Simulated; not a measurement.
# MnRh: the effect of functional

Crystal: MnRh.

```xyz
2
Lattice="2.7414 0.0000 0.0000 0.0000 2.7414 0.0000 0.0000 0.0000 3.5119" Properties=species:S:1:pos:R:3 pbc="T T T"
Rh    1.3707    1.3707    1.7559
Mn    0.0000    0.0000    0.0000
```

The cell isn't the ideal one: volume scaled by 0.96.

Alike in all runs:

```yaml
Program: an electronic-structure code
Task: single point
Potentials_or_basis: all-electron LAPW, scalar-relativistic
Cutoff: 282 eV (chosen from the basis error)
Basis_error_allowed: 0.001 eV/atom
k_mesh: 10 × 10 × 8
Occupations: fermi-dirac, width 0.05 eV
Spin: collinear spin, ferromagnetic start
Starting_moments: "[0.6, 4.0] μB"
```

```tsv
functional	pressure (GPa)	moment (μB)
LDA	?	?
PBEsol	-2.7	3.09
r2SCAN	12.2	3.88
```

**Question.** What does the run with functional LDA give?

**Answer.** Pressure -13.5 GPa; moment 2.69 μB.

Cost: 3 timed runs behind this (inputs of 2 atoms) needed 51 to 60 s of wall time each, on 2 threads of Intel Xeon Platinum 8488C (Sapphire Rapids). The hosts were shared with other jobs. The program was a development build.
